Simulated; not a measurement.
# TiS (P-6m2): notebook

The runs below take TiS through single point, equation of state, with PBEsol.

Program: an electronic-structure code. These are calculated values, not measurements. Logs are shortened: lines on timing, memory, paths and dates and some standing lists are left out, and cuts for length are marked.

## 1. The crystal as given

It takes space group P-6m2 (No. 187, hexagonal). Conventional cell: a = 3.267 Å, b = 3.267 Å, c = 3.217 Å, α = 90.00°, β = 90.00°, γ = 120.00°. Ti (site symmetry -6m2) has 6 S at 2.48 Å as nearest neighbours. S (site symmetry -6m2) has 6 Ti at 2.48 Å as nearest neighbours.

The cell comes from a database or a generator and needn't be the stable form of this composition.

## 2. Single point, PBEsol, 13.98 Å³/atom (volume scaled by 0.94)

File input.yaml:

```yaml
crystal:
  lattice:
    - [3.2004751124, 0.0, 0.0]
    - [-1.6002375562, 2.7716927515, 0.0]
    - [0.0, 0.0, 3.1513893538]
  atoms:
    - { symbol: Ti, position: [0.6666666667, 0.3333333333, 0.0] }
    - { symbol: S, position: [0.0, 0.0, 0.5] }
hamiltonian:
  xc: pbesol
  pseudopotentials: { kind: paw }
kpoints:
  mp_grid: { grid: [9, 9, 8] }
scf:
  occupations: { method: fermi_dirac, width: 0.05 }
output:
  forces: true
  stress: true
  eigenvalues: true
  write_density: true
  write_potential: true
  elf: true
  volumetric_format: npy
```

Potentials or basis: built-in PAW.

Run with:

```sh
$ dft run input.yaml --threads 2 --pin off --max-ram 5632MiB --backend cpu --events-out ev --progress --plain --runs-dir out
```

The log of the run:

```text
Warning: RAYON_NUM_THREADS=2 ignored (pool sized by the plan → 2); use --threads N
Engine: dft, aarch64-unknown-linux-gnu
Pseudopotentials: kind: paw
Pseudopotential: Ti, paw, valence charge 12, recommended cutoff 420 eV (normal), Ti.paw
Pseudopotential: S, paw, valence charge 6, recommended cutoff 420 eV (normal), S.paw
Functional definition: PBEsol
  exchange = pbesol_x
  correlation = pbesol_c
Crystal: 2 atoms, lattice volume = 27.955 Å³
Basis set: ecut = 420 eV, 551 PW (Γ), exchange–correlation on 48×48×48 points (8 copies of the dense FFT grid, shifted against one another)
Bands: 13, of which v1, the nominal top of the filled ones, is band 9 counted from 1 (8 counted from 0)
Symmetry: 12 space group operations
Space group: P-6m2 (ITA 187), of the structure as read, at distance tolerance 3.0e-5 Å
k-points: 60 of 648 (time reversal used)
Non-local potential: Ti, projectors of the file, l = 0: 3, l = 1: 2, l = 2: 3, l = 3: 1
Non-local potential: S, projectors of the file, l = 0: 2, l = 1: 2, l = 2: 2
PAW form: soft (Blöchl's): semilocal exchange-correlation on the pseudo side does not see the compensation charge
PAW frozen core: Ti, regenerated for the run's functional, and the local potential with it (the file was generated under x = pbe(κ = 0.804, μ = 0.2195149727645171), c = pbe(β = 0.06672455060314922))
PAW frozen core: S, regenerated for the run's functional, and the local potential with it (the file was generated under x = pbe(κ = 0.804, μ = 0.2195149727645171), c = pbe(β = 0.06672455060314922))
PAW one-centre angular grid: Ti, 590 points (default); XC on 64 Gauss nodes
PAW one-centre angular grid: S, 110 points (default); XC on 64 Gauss nodes
Initial density: superposition of atomic densities (neutral atoms: chi_scale 0, normalization atom), corrected by the library's trained network
Initial wavefunctions: pseudopotential atomic-orbital guess
Functional: x = pbesol(κ = 0.804, μ = 0.12345679012345678), c = pbesol(β = 0.046)
SCF iter   1: F=—  HF=-3362.080817 eV  |F-HF|=—  |Δ(HF+E_count)|=         —  Δρ=9.68e-3  dr2=2.28e-2  ethr=1.77e-3  ⟨swp⟩=5.0  Hψ=4218  notcnv=0
preconditioner: auto → none  [metal: Δε(μ)=0.109 eV  Ē_g=8.442 eV  σ=0.050 eV  W_gap=0.49  n_scr=8 (ndim 8)  ℏωp=22.2 eV  f_vac=0.000  D(μ)=0.28/eV (n_scr^D=0)  sad-step TF]
SCF iter   2: F=—  HF=-3362.074753 eV  |F-HF|=—  |Δ(HF+E_count)|=   6.06e-3  Δρ=5.02e-3  dr2=6.84e-3  ethr=1.27e-4  ⟨swp⟩=2.0  Hψ=1493  notcnv=0
SCF iter   3: F=—  HF=-3362.072890 eV  |F-HF|=—  |Δ(HF+E_count)|=   1.86e-3  Δρ=5.21e-4  dr2=4.30e-5  ethr=3.80e-5  ⟨swp⟩=2.2  Hψ=1370  notcnv=0
SCF iter   4: F=—  HF=-3362.072900 eV  |F-HF|=—  |Δ(HF+E_count)|=   1.07e-5  Δρ=8.69e-5  dr2=2.42e-6  ethr=2.39e-7  ⟨swp⟩=2.7  Hψ=1248  notcnv=0
iter 5 did not close the SCF: its close was put off for the readings that it lacked (scf_convergence_deferred on its scf_iter line)
SCF iter   5: F=-3362.072900 eV  HF=-3362.072900 eV  |F-HF|=5.95e-9  |Δ(HF+E_count)|=   1.52e-7  Δρ=1.28e-5  dr2=2.93e-8  ethr=1.34e-8  ⟨swp⟩=2.1  Hψ=1032  notcnv=0
SCF iter   6: F=-3362.072900 eV  HF=-3362.072900 eV  |F-HF|=4.40e-10  |Δ(HF+E_count)|=   5.42e-9  Δρ=1.85e-6  dr2=5.95e-10  ethr=1.63e-10  ⟨swp⟩=5.0  Hψ=4071  notcnv=0
SCF 1 converged in 6 iterations: F = -3362.072900 eV  dr2 = 5.95e-10
SCF converged after 6 iterations
Free energy (F): -3362.072900 eV
Harris-Foulkes:  -3362.072900 eV  (|F-HF|=4.40e-10)
Internal energy: -3362.070191 eV  (E = F + TS)
E sigma→0 (E₀):  -3362.071546 eV
Entropy (-TS):   -0.002709 eV (-1.354 meV/atom)
Fermi energy:    14.461215 eV
--- Per-component energies (eV) ---
  E_band       = -113.422813
  E_kinetic    = 386.398864
  E_local      = -889.731873  (includes V_loc(G=0)·N_el)
  E_nonlocal   = 37.336814
  E_hartree    = 371.117447
  E_xc         = -196.432451
  E_vxc        = -213.738598  (∫ρ·V_xc dr)
  E_paw        = -1607.053190  (= ΣΔE_a)
  E_vpaw       = -175.923218  (= ΣTr[D̂ρ^β])
  E_aug_tail   = 0.000126  (compensation charges beyond the density's cutoff)
  E_ewald      = -1463.907263
  E_core_change = 0.201334  (= ΣΔE_core)
  E_smearing   = -0.002709  (= −TS)
  E_closure    = 0.000000  (closes the sum)
  Σ components = -3362.072900   (vs F -3362.072900, Δ=0.00e0)
--- Forces (eV/Å), atoms counted from 1 ---
  atom   1  Ti    -0.00000000     0.00000000     0.00000000
  atom   2  S      0.00000000     0.00000000     0.00000000
  max |Σ_I F_I| component: 1.48e-16 eV/Å
--- Stress (GPa, compression-positive) ---
        3.572231      -0.000000       0.000000
        0.000000       3.572231       0.000000
        0.000000       0.000000       5.024281
  P = ⅓ Tr σ = 4.0562 GPa (40.562 kbar)
--- Band table (eV; the first three rows and the last of 60) ---
  k-point 0: bands = ["-42.3490", "-18.7843", "-18.5973", "-18.5973", "-1.5910", "11.2583", "11.2583", "11.8136", "12.1226", "15.9062", "15.9062", "17.4013", "17.4013"]
  k-point 1: bands = ["-42.3461", "-18.8215", "-18.5941", "-18.5941", "-1.4014", "10.1992", "11.3537", "11.3537", "13.4175", "15.3575", "15.3575", "17.6947", "17.6947"]
  k-point 2: bands = ["-42.3390", "-18.9103", "-18.5864", "-18.5864", "-0.8928", "8.3605", "11.5821", "11.5821", "14.6527", "14.6527", "14.6911", "17.5560", "17.5560"]
  k-point 59: bands = ["-42.2971", "-18.9489", "-18.7582", "-18.7301", "0.9814", "7.6986", "8.1130", "9.6359", "14.3142", "16.7934", "17.1623", "18.0997", "18.9182"]
```

rho_z.tsv:

```text
# z_ang	rho[e/angstrom^3]
# format = dft-planar-average/11
# lattice	3.200475112	0.000000000	0.000000000
# lattice	-1.600237556	2.771692752	0.000000000
# lattice	0.000000000	0.000000000	3.151389354
# sites	2
# site	22	1.600237556	0.923897584	0.000000000
# site	16	-0.000000000	0.000000000	1.575694677
0.000000	1.303856e0
0.131308	1.242446e0
0.262616	1.071170e0
0.393924	8.353832e-1
0.525232	6.089802e-1
0.656539	4.572491e-1
[... 16 lines left out ...]
2.888774	1.071170e0
3.020081	1.242446e0
```

Run time: 1.5 s. Hardware: 2 threads of Arm Neoverse V2, shared host; peak memory 0.31 GiB.

Results:

```yaml
Free_energy: -3362.0729 eV
Pressure: 4.1 GPa
Band_gap_on_the_k_mesh: none (metal or under the smearing width)
```

Caveat: the PAW data sets come from PBE, with cores solved anew for the run's functional, which leaves a small shift of forces and pressure.

## 3. Single point, PBEsol, 14.27 Å³/atom (volume scaled by 0.96)

File input.yaml:

```yaml
crystal:
  lattice:
    - [3.2230144121, 0.0, 0.0]
    - [-1.6115072061, 2.7912123577, 0.0]
    - [0.0, 0.0, 3.1735829678]
  atoms:
    - { symbol: Ti, position: [0.6666666667, 0.3333333333, 0.0] }
    - { symbol: S, position: [0.0, 0.0, 0.5] }
hamiltonian:
  xc: pbesol
  pseudopotentials: { kind: paw }
kpoints:
  mp_grid: { grid: [9, 9, 8] }
scf:
  occupations: { method: fermi_dirac, width: 0.05 }
output:
  forces: true
  stress: true
  eigenvalues: true
```

Potentials or basis: built-in PAW.

Run with:

```sh
$ dft run input.yaml --threads 2 --pin off --max-ram 5632MiB --backend cpu --events-out ev --progress --plain --runs-dir out
```

It took 1.1 s on 2 threads of Arm Neoverse V2, shared host; peak memory 0.31 GiB.

The run converged. Its results:

* Free energy: -3362.0812 eV
* Pressure: 0.5 GPa
* Band gap on the k mesh: none (metal or under the smearing width)

Caveat: the PAW data sets come from PBE, with cores solved anew for the run's functional, which leaves a small shift of forces and pressure.

## 4. Single point, PBEsol, 14.57 Å³/atom (volume scaled by 0.98)

input.yaml: that of step 3 with these lines changed.

```diff
@@ -2,5 +2,5 @@
   lattice:
-    - [3.2230144121, 0.0, 0.0]
-    - [-1.6115072061, 2.7912123577, 0.0]
-    - [0.0, 0.0, 3.1735829678]
+    - [3.2452428001, 0.0, 0.0]
+    - [-1.6226214001, 2.8104627064, 0.0]
+    - [0.0, 0.0, 3.1954704386]
   atoms:
@@ -19 +19,5 @@
   eigenvalues: true
+  write_density: true
+  write_potential: true
+  elf: true
+  volumetric_format: npy
```

Run with:

```sh
$ dft run input.yaml --threads 2 --pin off --max-ram 5632MiB --backend cpu --events-out ev --progress --plain --runs-dir out
```

Wall time 1.5 s (2 threads of Arm Neoverse V2, shared host); peak memory 0.31 GiB.

The run converged. Its results:

```yaml
Free_energy: -3362.0771 eV
Pressure: -2.7 GPa
Band_gap_on_the_k_mesh: none (metal or under the smearing width)
```

Caveat: the PAW data sets come from PBE, with cores solved anew for the run's functional, which leaves a small shift of forces and pressure.

## 5. Single point, PBEsol, 14.87 Å³/atom

File input.yaml:

```yaml
crystal:
  lattice:
    - [3.2671707815, 0.0, 0.0]
    - [-1.6335853908, 2.8294528953, 0.0]
    - [0.0, 0.0, 3.21706211]
  atoms:
    - { symbol: Ti, position: [0.6666666667, 0.3333333333, 0.0] }
    - { symbol: S, position: [0.0, 0.0, 0.5] }
hamiltonian:
  xc: pbesol
  pseudopotentials: { kind: paw }
kpoints:
  mp_grid: { grid: [9, 9, 8] }
scf:
  occupations: { method: fermi_dirac, width: 0.05 }
output:
  forces: true
  stress: true
  eigenvalues: true
```

Run with:

```sh
$ dft run input.yaml --threads 2 --pin off --max-ram 5632MiB --backend cpu --events-out ev --progress --plain --runs-dir out
```

Wall time 1.1 s (2 threads of Arm Neoverse V2, shared host); peak memory 0.31 GiB.

The run converged. Its results:

```
Free energy            : -3362.0618 eV
Pressure               : -5.5 GPa
Band gap on the k mesh : none (metal or under the smearing width)
```

Caveat: the PAW data sets come from PBE, with cores solved anew for the run's functional, which leaves a small shift of forces and pressure.

## 6. Single point, PBEsol, 15.17 Å³/atom (volume scaled by 1.02)

input.yaml: that of step 5 with these lines changed.

```diff
@@ -2,5 +2,5 @@
   lattice:
-    - [3.2671707815, 0.0, 0.0]
-    - [-1.6335853908, 2.8294528953, 0.0]
-    - [0.0, 0.0, 3.21706211]
+    - [3.2888083047, 0.0, 0.0]
+    - [-1.6444041524, 2.84819154, 0.0]
+    - [0.0, 0.0, 3.238367778]
   atoms:
@@ -19 +19,5 @@
   eigenvalues: true
+  write_density: true
+  write_potential: true
+  elf: true
+  volumetric_format: npy
```

Potentials or basis: built-in PAW.

Run with:

```sh
$ dft run input.yaml --threads 2 --pin off --max-ram 5632MiB --backend cpu --events-out ev --progress --plain --runs-dir out
```

It took 1.6 s on 2 threads of Arm Neoverse V2, shared host; peak memory 0.31 GiB.

The run converged. Its results:

```
Free energy            : -3362.0365 eV
Pressure               : -8.1 GPa
Band gap on the k mesh : none (metal or under the smearing width)
```

Caveat: the PAW data sets come from PBE, with cores solved anew for the run's functional, which leaves a small shift of forces and pressure.

## 7. Single point, PBEsol, 15.46 Å³/atom (volume scaled by 1.04)

input.yaml: that of step 6 with these lines changed.

```diff
@@ -2,5 +2,5 @@
   lattice:
-    - [3.2888083047, 0.0, 0.0]
-    - [-1.6444041524, 2.84819154, 0.0]
-    - [0.0, 0.0, 3.238367778]
+    - [3.3101648012, 0.0, 0.0]
+    - [-1.6550824006, 2.8666868085, 0.0]
+    - [0.0, 0.0, 3.2593967294]
   atoms:
```

Run with:

```sh
$ dft run input.yaml --threads 2 --pin off --max-ram 5632MiB --backend cpu --events-out ev --progress --plain --runs-dir out
```

It took 1.6 s on 2 threads of Arm Neoverse V2, shared host; peak memory 0.32 GiB.

Results (log left out):

* Free energy: -3362.0023 eV
* Pressure: -10.3 GPa
* Band gap on the k mesh: none (metal or under the smearing width)

Caveat: the PAW data sets come from PBE, with cores solved anew for the run's functional, which leaves a small shift of forces and pressure.

## 8. Single point, PBEsol, 15.76 Å³/atom (volume scaled by 1.06)

File input.yaml:

```yaml
crystal:
  lattice:
    - [3.3312492219, 0.0, 0.0]
    - [-1.665624611, 2.8849464525, 0.0]
    - [0.0, 0.0, 3.2801577779]
  atoms:
    - { symbol: Ti, position: [0.6666666667, 0.3333333333, 0.0] }
    - { symbol: S, position: [0.0, 0.0, 0.5] }
hamiltonian:
  xc: pbesol
  pseudopotentials: { kind: paw }
kpoints:
  mp_grid: { grid: [9, 9, 8] }
scf:
  occupations: { method: fermi_dirac, width: 0.05 }
output:
  forces: true
  stress: true
  eigenvalues: true
```

Run with:

```sh
$ dft run input.yaml --threads 2 --pin off --max-ram 5632MiB --backend cpu --events-out ev --progress --plain --runs-dir out
```

Wall time 1.2 s (2 threads of Arm Neoverse V2, shared host); peak memory 0.31 GiB.

The run converged. Its results:

```
Free energy            : -3361.9601 eV
Pressure               : -12.4 GPa
Band gap on the k mesh : none (metal or under the smearing width)
```

Caveat: the PAW data sets come from PBE, with cores solved anew for the run's functional, which leaves a small shift of forces and pressure.

## 9. Equation of state, PBEsol

Potentials or basis: built-in PAW.

This step only gathers the single runs of the series.

Results:

* Equilibrium volume: 14.32 Å³/atom
* Bulk modulus at fixed shape and positions: 159 GPa
* Pressure derivative of the bulk modulus: 4.4

Energy against volume, from the lowest point:
```csv
volume (Å³/atom),energy (meV/atom)
13.978,4.17
14.275,0.00
14.572,2.08
14.870,9.73
15.167,22.38
15.465,39.48
15.762,60.56
```

Caveat: the cell was scaled at fixed shape and fractional positions, which overstates the stiffness of a crystal with free parameters, most of all of layers and chains.
